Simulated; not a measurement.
# CeP2 (P2_1/c): a single-point run

Wanted: a converged single-point run for CeP2 (P2_1/c), and a check of what comes out. The structure is shown as the input types it.

Method: DFT PBE, scalar-relativistic, plane waves, PAW.

2 further runs of the same task are left out: 2 that didn't finish.

### Step 1. The structure to begin with

Symmetry: P2_1/c, No. 14, monoclinic system. Conventional cell: a = 4.035 Å, b = 6.368 Å, c = 10.022 Å, α = 90.00°, β = 106.93°, γ = 90.00°. Around Ce (site symmetry 1) lie 9 P at 2.86 to 3.07 Å. P (site symmetry 1) has 1 P at 2.25 Å and 5 Ce at 2.86 to 3.06 Å as nearest neighbours. P (site symmetry 1) is surrounded by 2 P at 2.25 to 2.35 Å and 4 Ce at 2.90 to 3.07 Å.

As a file:

```xyz
12
Lattice="4.0344 0.0000 -0.0347 0.0000 6.3677 0.0000 -2.8364 0.0000 9.6122" Properties=species:S:1:pos:R:3 pbc="T T T"
Ce   -2.1292    4.3503    8.2957
Ce    3.3272    2.0175    1.2819
Ce    1.9090    1.1664    6.0880
Ce   -0.7110    5.2013    3.4896
P     1.2368    0.9272    3.1099
P    -0.0388    5.4405    6.4677
P     1.2485    4.0282    5.2806
P    -1.4687    0.8443    9.1031
P    -0.1814    2.2567    7.9160
P     2.6667    5.5234    0.4745
P    -0.0505    2.3395    4.2969
P     1.3794    4.1111    1.6615
```

### Step 2. Input and run

input.yaml reads:

```yaml
crystal:
  lattice:
    - [4.0343821642, 0.0, -0.0346659433]
    - [0.0, 6.3677431998, 0.0]
    - [-2.8364097886, 0.0, 9.612243298]
  atoms:
    - { symbol: Ce, position: [0.0791987358, 0.683173545, 0.8633211936] }
    - { symbol: Ce, position: [0.9208012642, 0.316826455, 0.1366788064] }
    - { symbol: Ce, position: [0.9208012642, 0.183173545, 0.6366788064] }
    - { symbol: Ce, position: [0.0791987358, 0.816826455, 0.3633211936] }
    - { symbol: P, position: [0.5353771728, 0.1456110221, 0.3254681667] }
    - { symbol: P, position: [0.4646228272, 0.8543889779, 0.6745318333] }
    - { symbol: P, position: [0.6974644765, 0.6325943092, 0.5518820243] }
    - { symbol: P, position: [0.3025355235, 0.1325943092, 0.9481179757] }
    - { symbol: P, position: [0.5353771728, 0.3543889779, 0.8254681667] }
    - { symbol: P, position: [0.6974644765, 0.8674056908, 0.0518820243] }
    - { symbol: P, position: [0.3025355235, 0.3674056908, 0.4481179757] }
    - { symbol: P, position: [0.4646228272, 0.6456110221, 0.1745318333] }
basis:
  ecutwfc: 420
  ecutrho_ratio: 4
kpoints:
  mp_grid: { grid: [1, 1, 1] }
hamiltonian:
  xc: pbe
scf:
  occupations: { method: gaussian, width: 0.05 }
  max_iter: 60
output:
  forces: true
  stress: true
```

On the command line:

```bash
dft run input.yaml --threads 4 --pin off --max-ram 8192MiB --backend cpu --events-out ev --progress --plain --runs-dir out
```

What happens when this is run?

The run converged and reported no error. Convergence says nothing about whether the input makes sense.

The suspect setting: kpoints.mp_grid.grid is [1, 1, 1]. Band dispersion is ignored when only one k-point is used.

Run again and compare: set kpoints.mp_grid.grid to [6, 4, 4].

Cost: of two timed runs behind this (inputs of 12 atoms), the shorter needed 0.71 s of wall time and the longer 57 s, on 4 threads of Intel Xeon at 2.8 GHz (Skylake/Cascade Lake). Of these: PBE single point, 57 s. The hosts were shared, so the times are rough. The program was a development build.
